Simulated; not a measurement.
Runs of the program on Fe. Symmetry: Im-3m, No. 229, cubic system. Conventional cell: a = 2.886 Å, b = 2.886 Å, c = 2.886 Å, α = 90.00°, β = 90.00°, γ = 90.00°. Around Fe (site symmetry m-3m) lie 8 Fe at 2.50 Å.

```tsv
spin	fixed moment (μB)	k mesh	gap on the mesh (eV)	pressure (GPa)	moment (μB)
collinear, ferromagnetic start	3.0	11 × 11 × 11	-	0.9	3.00
collinear, ferromagnetic start	4.5	11 × 11 × 11	-	76.0	4.50
off	-	13 × 13 × 13	none	-34.9	-
collinear, random start	-	13 × 13 × 13	none	-17.9	2.26
collinear, ferromagnetic start	2.2	11 × 11 × 11	-	(a)	2.20
collinear, ferromagnetic start	3.8	11 × 11 × 11	-	31.9	3.80
collinear, ferromagnetic start	6.0	11 × 11 × 11	-	183.7	6.00
collinear, ferromagnetic start	-	13 × 13 × 13	none	-17.9	2.26
collinear, ferromagnetic start	0.8	11 × 11 × 11	-	-32.5	0.80
collinear, ferromagnetic start	1.5	11 × 11 × 11	-	-28.1	1.50
collinear, program default start	0.0	11 × 11 × 11	-	-35.0	0.00
```

Alike in all rows: task single point; level PBEsol; potentials or basis built-in PAW; cell as given; cutoff (eV) 420; smearing fermi-dirac 0.05 eV.

Estimate the missing entries.

(a) -19.1.

Caveats: the PAW data sets come from PBE, with cores solved anew for the run's functional, which leaves a small shift of forces and pressure; the total moment is fixed, so each spin has its own Fermi level (some runs); the thresholds are loose for stress (some runs); the pressure on the cell as given is tens of GPa (some runs).

A gap of «none» marks a metal or a gap under the smearing width.

Time and hardware: 11 timed runs behind this (PBEsol single point) took 0.58 to 2.3 s of wall time each (median 1 s), on 2 threads of Arm Neoverse V1. Launch command: `dft run input.yaml --threads 2 --pin off --max-ram 5632MiB --backend cpu --events-out ev --progress --plain --runs-dir out`. The hosts were shared, so the times are rough. The program was a development build.
